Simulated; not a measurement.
Runs of the program on Al2O3. The structure is trigonal, space group R-3 (No. 148). Conventional cell: a = 4.798 Å, b = 4.798 Å, c = 13.388 Å, α = 90.00°, β = 90.00°, γ = 120.00°. Al (site symmetry 3) has 6 O at 1.83 to 2.00 Å as nearest neighbours. Around Al (site symmetry -3) lie 6 O at 1.92 Å. Al (site symmetry -3) is surrounded by 6 O at 1.91 Å. Around O (site symmetry 1) lie 4 Al at 1.83 to 2.00 Å. Measurements of this composition are mostly on another form, of space group No. 167.

```tsv
task	level	k mesh	cutoff (eV)	smearing	points for each segment of the path	gap on the mesh (eV)	pressure (GPa)	largest force (eV/Å)
band structure	r2SCAN	7 × 7 × 7	500	fermi-dirac 0.05 eV	10	6.94	0.8	(a)
single point	PBE	7 × 7 × 7	420	gaussian 0.013 eV	-	6.07	8.0	0.25
band structure	PBE	5 × 5 × 5	420	fermi-dirac 0.05 eV	10	6.07	8.0	0.25
single point	PBE	7 × 7 × 7	420	gaussian 0.014 eV	-	6.07	8.0	0.25
band structure	LDA	5 × 5 × 5	420	fermi-dirac 0.05 eV	10	5.98	-3.9	(b)
```

Alike in all rows: potentials or basis built-in PAW; no spin polarisation; cell as given.

Estimate the missing entries.

(a) 0.04; (b) 0.07.

Caveats: the PAW data sets come from PBE, with cores solved anew for the run's functional, which leaves a small shift of forces and pressure (some runs); odd divisions of the mesh miss points on the zone boundary, where band edges often lie, so the gap on the mesh can be too wide (some runs).

A k mesh can miss the band edges.

Wall times with 10 atoms in the input: PBE single point (2 runs), 2.4 to 2.5 s each; PBE band structure, 4.4 s; LDA band structure, 4.6 s; r2SCAN band structure, 15 s. They ran on 4 threads of Arm Neoverse V1 or Arm Neoverse V2. The times give a sense of scale, and aren't a controlled comparison. The hosts were shared, so the times are rough. The program was a development build.
